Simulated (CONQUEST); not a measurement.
# Sn (Immm) in CONQUEST: notebook

One crystal, Sn, is run at these levels: PBEsol, RPBE, PBE+D2; tasks: single point, molecular dynamics.

Everything below comes from runs of CONQUEST 1.3. Logs are shortened: lines on timing, memory, paths and dates and some standing lists are left out, and cuts for length are marked.

### Step 1. The crystal as given

It takes space group Immm (No. 71, orthorhombic). The conventional cell has a = 3.453 Å, b = 3.551 Å, c = 4.677 Å, α = 90.00°, β = 90.00°, γ = 90.00°. Around Sn (site symmetry mmm) lie 12 Sn at 3.41 to 3.55 Å.

This isn't the form of Sn at room conditions, which is tetragonal (white tin).

### Step 2. Single point, PBEsol, collinear spin, antiferromagnetic start (volume scaled by 0.96)

Contents of Conquest_input:

```
IO.Title Sn
IO.Coordinates coords.dat
IO.FractionalAtomicCoords F
IO.Iprint 2
IO.Iprint_init 1
General.NumberOfSpecies 2
General.PseudopotentialType hamann
General.FunctionalType -116133
General.DifferentFunctional T
AtomMove.TypeOfRun static
AtomMove.FullStress T
Grid.GridCutoff 80
DM.SolutionMethod diagon
Diag.MPMesh T
Diag.GammaCentred T
Diag.MPMeshX 6
Diag.MPMeshY 6
Diag.MPMeshZ 4
Diag.kT 0.00099223
minE.SCTolerance 1e-6
SC.MaxIters 100
IO.AtomChargeOutput T
Spin.SpinPolarised T
Spin.FixSpin F
SC.LinearMixingFactor 0.3
SC.MaxPulay 8
IO.DumpChargeDensity T
IO.DumpTotPot T
%block ChemicalSpeciesLabel
1 118.710 Sn_1
2 118.710 Sn_2
%endblock
%block Sn_1
Atom.SpinNeUp 7.2500
Atom.SpinNeDn 6.7500
%endblock
%block Sn_2
Atom.SpinNeUp 6.7500
Atom.SpinNeDn 7.2500
%endblock
```

Contents of coords.dat:

```
    6.4371801975     0.0000000000     0.0000000000
    0.0000000000     6.6199002675     0.0000000000
    0.0000000000     0.0000000000     8.7182095599
2
  0.0000000000   0.0000000000   0.0000000000 1 T T T
  3.2185900988   3.3099501337   4.3591047800 2 T T T
```

Potentials or basis: PseudoDojo NC PBE, SZ, grid cutoff 80 Ha.

Command:

```
$ Conquest
```

Output:

```text
Simulation cell dimensions:     6.4372 a0 x     6.6199 a0 x     8.7182 a0

      Atomic coordinates (a0)
         Atom         X         Y         Z  Species
            1    0.0000    0.0000    0.0000        1
            2    3.2186    3.3100    4.3591        2

         Monkhorst-Pack mesh:   6 x   6 x   4 gamma-centred
        This calculation includes non-local pseudopotentials,
         with a maximum core radius of      7.58370955

    Job title: Sn
    Job to be run: static calculation

    Ground state search:
      Support functions represented with PAO basis
      1:1 PAO to SF mapping
      Spin-polarised electrons; population difference free
      Solving for the K matrix using diagonalisation
      Using Fermi-Dirac smearing

    Integration grid size:     32 x   32 x   36

    Integration grid spacing:  0.201 a0 x 0.207 a0 x 0.242 a0

    Number of species:  2
    --------------------------------------------------------
    |   #  mass (au)  Charge (e)  SF Rad (a0)  NSF  Label  |
    --------------------------------------------------------
    |   1    118.710      14.000        7.992    9  Sn_1   |
    |   2    118.710      14.000        7.992    9  Sn_2   |
    --------------------------------------------------------
          SCF tolerance:                 0.00000100
          SCF iterations:               100

    LibXC version:  6. 2. 2
    Using the GGA functional Perdew, Burke & Ernzerhof SOL
    Using the GGA functional Perdew, Burke & Ernzerhof SOL

           radial cut-off to be used is taken to be max PAO cut-off radius for this species:    7.583710

           greatest ang. mom. for making density from PAOs:  2

           radial cut-off to be used is taken to be max PAO cut-off radius for this species:    7.583710

           greatest ang. mom. for making density from PAOs:  2
    Minimum blocs/proc is      576. Maximum blocs/proc is      576
    set_atom_dens: In set_atomic_density, electrons (spin=1):      14.000000000000
    set_atom_dens: In set_atomic_density, electrons (spin=2):      14.000000000000
 matrix_size & matrix_size_padH =           18          18

    Screened ion int: energy:    -117.987225384482 Ha

    new_SC_potl: Starting.  Tolerance:  0.10000E-05

    PulayMixSC: Starting Pulay mixing, A_up =  0.300 A_dn =  0.300
    PulayMixSC: Spin populations are to be relaxed.
          Harris-Foulkes Energy            :      -157.141555102247196 Ha
          GroundState Energy (E-(1/2)TS)   :      -157.141628508669527 Ha
          Free Energy (E-TS)               :      -157.141701915091858 Ha
          DFT Total Energy                 :      -157.143791034037179 Ha
          Total number of electrons        :        27.999999999999961
          Number of electrons spin up      :        13.999999999999954
          Number of electrons spin down    :        14.000000000000007
          Spin polarisation (NeUP - NeDN)  :        -0.000000000000053
    PulayMixSC: Pulay iteration     1 residual:              0.34285E-02
          Harris-Foulkes Energy            :      -157.142704004894824 Ha
          GroundState Energy (E-(1/2)TS)   :      -157.142776204580400 Ha
          Free Energy (E-TS)               :      -157.142848404265976 Ha
          DFT Total Energy                 :      -157.143831409330232 Ha
          Total number of electrons        :        28.000010950143377
          Number of electrons spin up      :        14.000005475071823
          Number of electrons spin down    :        14.000005475071552
          Spin polarisation (NeUP - NeDN)  :         0.000000000000272
    PulayMixSC: Pulay iteration     2 residual:              0.24085E-02
          Harris-Foulkes Energy            :      -157.143875328940339 Ha
          GroundState Energy (E-(1/2)TS)   :      -157.143946324151926 Ha
          Free Energy (E-TS)               :      -157.144017319363513 Ha
          DFT Total Energy                 :      -157.143883662245855 Ha
          Total number of electrons        :        28.000035585607986
          Number of electrons spin up      :        14.000017792804062
          Number of electrons spin down    :        14.000017792803924
          Spin polarisation (NeUP - NeDN)  :         0.000000000000139
    PulayMixSC: Pulay iteration     3 residual:              0.63103E-04
          Harris-Foulkes Energy            :      -157.143887314493156 Ha
          GroundState Energy (E-(1/2)TS)   :      -157.143957738808297 Ha
          Free Energy (E-TS)               :      -157.144028163123409 Ha
          DFT Total Energy                 :      -157.143887512855656 Ha
          Total number of electrons        :        28.000036186405843
          Number of electrons spin up      :        14.000018093202932
          Number of electrons spin down    :        14.000018093202909
          Spin polarisation (NeUP - NeDN)  :         0.000000000000023
    PulayMixSC: Pulay iteration     4 residual:              0.91074E-05
          Harris-Foulkes Energy            :      -157.143887707903048 Ha
          GroundState Energy (E-(1/2)TS)   :      -157.143958126710572 Ha
          Free Energy (E-TS)               :      -157.144028545518125 Ha
          DFT Total Energy                 :      -157.143887711514139 Ha
          Total number of electrons        :        28.000036233693002
          Number of electrons spin up      :        14.000018116846549
          Number of electrons spin down    :        14.000018116846453
          Spin polarisation (NeUP - NeDN)  :         0.000000000000096
    PulayMixSC: Pulay iteration     5 residual:              0.21585E-05
          Harris-Foulkes Energy            :      -157.143887402621999 Ha
          GroundState Energy (E-(1/2)TS)   :      -157.143957890239335 Ha
          Free Energy (E-TS)               :      -157.144028377856671 Ha
          DFT Total Energy                 :      -157.143887402716985 Ha
          Total number of electrons        :        28.000036805688111
          Number of electrons spin up      :        14.000018402844042
          Number of electrons spin down    :        14.000018402844068
          Spin polarisation (NeUP - NeDN)  :        -0.000000000000027
    PulayMixSC: Pulay iteration     6 residual:              0.28987E-06
    PulayMixSC: Reached SCF tolerance of  0.28987E-06 after      6 iterations
      | Number of electrons (u/d)=        14.000018       14.000018
      |* band energy as 2Tr[K.H] =       -20.711678055249099 Ha
      |  screened ion-ion energy =      -117.987225384482343 Ha
      |  Ha correction           =         0.139823911999532 Ha
      |  XC correction           =       -18.584807848256411 Ha
      | GS Energy as E-(1/2)TS   =      -157.143957890239335 Ha
      | Free Energy as E-TS      =      -157.144028377856671 Ha
      |* Harris-Foulkes energy   =      -157.143887402621999 Ha
      |* DFT total energy        =      -157.143887402716985 Ha
      |  estimated accuracy      =         0.000000000094985 Ha

    force: Forces on atoms (Ha/a0)
    force:  Atom   X              Y              Z
    force:     1   0.0000000000  -0.0000000000   0.0000000000
    force:     2  -0.0000000001   0.0000000001  -0.0000000002

    force: Maximum force :        0.00000000(Ha/a0) on atom         2 in z direction
    force: Force Residual:        0.00000000 Ha/a0
    force: Total stress:         -7.51098429     0.00000000     0.00000000 GPa
                            -0.00000000    -5.90058421     0.00000000
                             0.00000000     0.00000000    -3.40861888
    force: Average pressure:      5.60672913 GPa

    force: Finished force
    get_E_and_F: Change in energy during last step of electronic optimisation:  0.30528E-06

    BIBLIOGRAPHY: Please consider citing the following references in the conquest.bib file

    CONQUEST:         Bowler2002pt, Miyazaki2004, Nakata2020
    Basis:            Bowler2019
    DM:               Bowler:2006xr
    Pseudopotentials: Hamann2013, Bowler2019
    XC references from LibXC:

    Warnings written to file Conquest_warnings; please check
```

Run time: 18 s. Hardware: 1 thread of Intel Xeon Platinum 8259CL at 2.50GHz (Skylake/Cascade Lake), shared host; peak memory 0.22 GiB.

What came out:

- Free energy: -4276.1069 eV
- Pressure: 5.6 GPa
- Band gap on the k mesh: none (metal or under the smearing width)
- Net moment: 0.00 μB per cell

Stress tensor (GPa, compression positive):
```
7.51 0.00 0.00
0.00 5.90 0.00
0.00 0.00 3.41
```

Caveat: the potentials were made for another functional, which shifts forces and pressure; the atomic basis is small; the basis of atomic orbitals isn't converged, which shifts pressures, moduli and gaps.

### Step 3. Single point, RPBE, collinear spin, ferromagnetic start

Contents of Conquest_input:

```
IO.Title Sn
IO.Coordinates coords.dat
IO.FractionalAtomicCoords T
IO.Iprint 2
IO.Iprint_init 1
General.NumberOfSpecies 1
General.PseudopotentialType hamann
General.FunctionalType 103
General.DifferentFunctional T
AtomMove.TypeOfRun static
AtomMove.FullStress T
Grid.GridCutoff 120
DM.SolutionMethod diagon
Diag.MPMesh T
Diag.GammaCentred T
Diag.MPMeshX 6
Diag.MPMeshY 6
Diag.MPMeshZ 4
Diag.kT 0.00099223
minE.SCTolerance 1e-6
SC.MaxIters 100
IO.AtomChargeOutput T
Spin.SpinPolarised T
Spin.FixSpin T
SC.LinearMixingFactor 0.3
SC.MaxPulay 8
Spin.Magn 1
IO.DumpChargeDensity T
%block ChemicalSpeciesLabel
1 118.710 Sn
%endblock
```

Contents of coords.dat:

```
    6.5253717070     0.0000000000     0.0000000000
    0.0000000000     6.7105951028     0.0000000000
    0.0000000000     0.0000000000     8.8376519314
2
  0.0000000000   0.0000000000   0.0000000000 1 T T T
  0.5000000000   0.5000000000   0.5000000000 1 T T T
```

Potentials or basis: PseudoDojo NC PBE, DZP, grid cutoff 120 Ha.

Command:

```
$ Conquest
```

Output:

```text
Simulation cell dimensions:     6.5254 a0 x     6.7106 a0 x     8.8377 a0

      Atomic coordinates (a0)
         Atom         X         Y         Z  Species
            1    0.0000    0.0000    0.0000        1
            2    3.2627    3.3553    4.4188        1

         Monkhorst-Pack mesh:   6 x   6 x   4 gamma-centred
        This calculation includes non-local pseudopotentials,
         with a maximum core radius of      7.58370955

    Job title: Sn
    Job to be run: static calculation

    Ground state search:
      Support functions represented with PAO basis
      1:1 PAO to SF mapping
      Spin-polarised electrons; population difference fixed at   1.000000
      Solving for the K matrix using diagonalisation
      Using Fermi-Dirac smearing

    Integration grid size:     36 x   36 x   48

    Integration grid spacing:  0.181 a0 x 0.186 a0 x 0.184 a0

    Number of species:  1
    --------------------------------------------------------
    |   #  mass (au)  Charge (e)  SF Rad (a0)  NSF  Label  |
    --------------------------------------------------------
    |   1    118.710      14.000        7.829   18  Sn     |
    --------------------------------------------------------
          SCF tolerance:                 0.00000100
          SCF iterations:               100

    The functional used will be GGA RPBE99

           radial cut-off to be used is taken to be max PAO cut-off radius for this species:    7.583710

           greatest ang. mom. for making density from PAOs:  2
    Minimum blocs/proc is      972. Maximum blocs/proc is      972
    set_atom_dens: In set_atomic_density, electrons (spin=1):      14.500000000000
    set_atom_dens: In set_atomic_density, electrons (spin=2):      13.500000000000
 matrix_size & matrix_size_padH =           36          36

    Screened ion int: energy:    -118.026773146975 Ha

    new_SC_potl: Starting.  Tolerance:  0.10000E-05

    PulayMixSC: Starting Pulay mixing, A_up =  0.300 A_dn =  0.300
    PulayMixSC: Spin populations are fixed.
          Harris-Foulkes Energy            :      -157.664451294302864 Ha
          GroundState Energy (E-(1/2)TS)   :      -157.664506653283013 Ha
          Free Energy (E-TS)               :      -157.664562012263161 Ha
          DFT Total Energy                 :      -157.661628895603570 Ha
          Total number of electrons        :        27.999999999999616
          Number of electrons spin up      :        14.499999999999543
          Number of electrons spin down    :        13.500000000000071
          Spin polarisation (NeUP - NeDN)  :         0.999999999999472
    PulayMixSC: Pulay iteration     1 residual:              0.34325E-02
          Harris-Foulkes Energy            :      -157.663345851788506 Ha
          GroundState Energy (E-(1/2)TS)   :      -157.663401264370151 Ha
          Free Energy (E-TS)               :      -157.663456676951796 Ha
          DFT Total Energy                 :      -157.663144594657979 Ha
          Total number of electrons        :        28.000015879203797
          Number of electrons spin up      :        14.500008160750305
          Number of electrons spin down    :        13.500007718453492
          Spin polarisation (NeUP - NeDN)  :         1.000000442296813
    PulayMixSC: Pulay iteration     2 residual:              0.23803E-02
          Harris-Foulkes Energy            :      -157.664519956867110 Ha
          GroundState Energy (E-(1/2)TS)   :      -157.664575160231607 Ha
          Free Energy (E-TS)               :      -157.664630363596103 Ha
          DFT Total Energy                 :      -157.663502402665756 Ha
[... 113 lines left out ...]
          Harris-Foulkes Energy            :      -157.663866509830143 Ha
          GroundState Energy (E-(1/2)TS)   :      -157.663921148815660 Ha
          Free Energy (E-TS)               :      -157.663975787801178 Ha
          DFT Total Energy                 :      -157.663866495777057 Ha
          Total number of electrons        :        28.000054050926394
          Number of electrons spin up      :        14.500027329846040
          Number of electrons spin down    :        13.500026721080355
          Spin polarisation (NeUP - NeDN)  :         1.000000608765685
    PulayMixSC: Pulay iteration    16 residual:              0.23833E-05
          Harris-Foulkes Energy            :      -157.663866290814383 Ha
          GroundState Energy (E-(1/2)TS)   :      -157.663920934012992 Ha
          Free Energy (E-TS)               :      -157.663975577211602 Ha
          DFT Total Energy                 :      -157.663866290801082 Ha
          Total number of electrons        :        28.000054034968382
          Number of electrons spin up      :        14.500027260070425
          Number of electrons spin down    :        13.500026774897957
          Spin polarisation (NeUP - NeDN)  :         1.000000485172468
    PulayMixSC: Pulay iteration    17 residual:              0.19606E-06
    PulayMixSC: Reached SCF tolerance of  0.19606E-06 after     17 iterations
      | Number of electrons (u/d)=        14.500027       13.500027
      |* band energy as 2Tr[K.H] =       -21.299962036020190 Ha
      |  screened ion-ion energy =      -118.026773146975245 Ha
      |  Ha correction           =         0.730658098940521 Ha
      |  XC correction           =       -19.067789893436089 Ha
      | GS Energy as E-(1/2)TS   =      -157.663920934012992 Ha
      | Free Energy as E-TS      =      -157.663975577211602 Ha
      |* Harris-Foulkes energy   =      -157.663866290814383 Ha
      |* DFT total energy        =      -157.663866290801082 Ha
      |  estimated accuracy      =        -0.000000000013301 Ha

    force: Forces on atoms (Ha/a0)
    force:  Atom   X              Y              Z
    force:     1   0.0000000000   0.0000000000   0.0000000000
    force:     2   0.0000000000   0.0000000000   0.0000000000

    force: Maximum force :        0.00000000(Ha/a0) on atom         1 in z direction
    force: Force Residual:        0.00000000 Ha/a0
    force: Total stress:         -2.71886560     0.00000000     0.00000000 GPa
                             0.00000000    -1.69464600    -0.00000000
                             0.00000000     0.00000000    -1.02087236
    force: Average pressure:      1.81146132 GPa

    force: Finished force
    get_E_and_F: Change in energy during last step of electronic optimisation:  0.21902E-06

    BIBLIOGRAPHY: Please consider citing the following references in the conquest.bib file

    CONQUEST:         Bowler2002pt, Miyazaki2004, Nakata2020
    Basis:            Bowler2019
    DM:               Bowler:2006xr
    Pseudopotentials: Hamann2013, Bowler2019
    XC functional:    Hammer1999

    Warnings written to file Conquest_warnings; please check
```

Wall time 2.2 min (1 thread of Intel Xeon Platinum 8259CL at 2.50GHz (Skylake/Cascade Lake), shared host); peak memory 0.57 GiB.

Results:

```
Free energy  : -4290.2553 eV
Pressure     : 1.8 GPa
Net moment   : 1.00 μB per cell
Site moments : Sn +0.50 μB
```

Stress tensor (GPa, compression positive):
```
2.72 0.00 0.00
0.00 1.69 0.00
0.00 0.00 1.02
```

Caveat: the potentials were made for another functional, which shifts forces and pressure; the basis of atomic orbitals isn't converged, which shifts pressures, moduli and gaps; the total moment is fixed, so each spin has its own Fermi level.

(Part 1 of 2 ends here.)
